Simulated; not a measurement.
In2Pt (Damiaoite):

```xyz
3
Lattice="0.0000 3.1820 3.1820 3.1820 0.0000 3.1820 3.1820 3.1820 0.0000" Properties=species:S:1:pos:R:3 pbc="T T T"
Pt    0.0000    0.0000    0.0000
In    4.7730    4.7730    4.7730
In    1.5910    1.5910    1.5910
```

* Program: an electronic-structure code
* Task: relaxation of cell and atoms
* Functional: BLYP
* Dispersion: D3(BJ)
* Potentials or basis: built-in PAW
* Cutoff: 420 eV (not typed: the program's choice for these potentials)
* k mesh: 7 × 7 × 7
* Occupations: fermi-dirac, width 0.05 eV
* Spin: no spin polarisation

At the start: volume 21.48 Å³/atom.

Problem. Where does the relaxation end?

Solution. It ends after 4 steps and the volume is 22.05 Å³/atom (+2.7 %); space group Fm-3m (No. 225, to 0.05 Å).

Step by step:
```tsv
step	energy change (eV)	largest force (eV/Å)	volume (Å³)
1	0.0000	0.0000	64.44
2	-0.0136	0.0000	66.33
3	-0.0138	0.0000	66.16
4	-0.0143	0.0000	66.16
```

Final structure:
```
Pt In
1.0
     0.00000    3.21017    3.21017
     3.21017    0.00000    3.21017
     3.21017    3.21017    0.00000
Pt In
1 2
Direct
  0.00000 0.00000 0.00000
  0.75000 0.75000 0.75000
  0.25000 0.25000 0.25000
```

Caveat: the plane-wave basis is chosen anew once the cell has moved, so the energies of steps on either side of that aren't comparable; pairwise dispersion overbinds metals, which lowers pressure and volume; the PAW data sets come from PBE, with cores solved anew for the run's functional, which leaves a small shift of forces and pressure.

Timing: a run of the BLYP+D3(BJ) cell relaxation behind this (3 atoms in its input) took 7.7 s on one thread of Intel Xeon at 2.3 GHz, with a peak memory of 0.4 GiB. Launch command: `dft run input.yaml --threads 1 --pin off --max-ram 3584MiB --backend cpu --events-out ev --progress --plain --runs-dir out`. The host was shared, so the time is rough. The program was a development build.
